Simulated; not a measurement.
**Strain response of TaMo**

Theory: DFT PBE, scalar-relativistic, plane waves, PAW. Settings: 420 eV cutoff, 14×10×10 k-mesh, Gaussian smearing of 0.10 eV, no spin polarisation.

Starting point, cell and atoms relaxed:

```
Ta Mo
1.0
     3.23591    0.00000    0.00000
     0.00000    4.65936    0.00000
     0.00000    0.00000    4.48177
Ta Mo
2 2
Direct
  0.50000 0.00000 0.50000
  0.00000 0.50000 0.50000
  0.00000 0.00000 0.00000
  0.50000 0.50000 0.00000
```

Deformation: biaxial strain in the a-b plane, with the length and tilt of c and the atoms relaxed, all within the symmetry that the strain leaves. Energies are extrapolated to zero smearing. On this cell's mesh the reference holds a stress of up to 0.19 GPa.

Spin–orbit coupling is left out, which can shift energies with elements as heavy as these.

| strain (%) | ΔE (meV/atom) | a (Å) | b (Å) | c (Å) |
| --- | --- | --- | --- | --- |
| -3.0 | 32.0 | 3.139 | 4.520 | 4.632 |
| -2.0 | 14.3 | 3.171 | 4.566 | 4.576 |
| -1.0 | 3.6 | 3.204 | 4.613 | 4.527 |
| +0.0 | 0.0 | 3.236 | 4.659 | 4.482 |
| +1.0 | 3.0 | 3.268 | 4.706 | 4.438 |
| +2.0 | 12.3 | 3.301 | 4.753 | 4.396 |
| +3.0 | 27.1 | 3.333 | 4.799 | 4.354 |

(1) What stiffness (1/V) d²E/dε² at zero strain does a cubic fit over all points give?

(2) How does the free axis c answer a small strain?

Results:

(1) A cubic fit gives (1/V) d²E/dε² = 622 GPa at zero strain (twice the biaxial modulus).

(2) Between the innermost points its strain is -0.99 times the applied one.

Wall-clock times with 4 atoms in the input, where recorded: PBE single point, 14 s; PBE cell relaxation (6 runs), 63 to 87 s each. They ran on one thread (processor not recorded). Each time covers all that its run computed. The program was a development build.
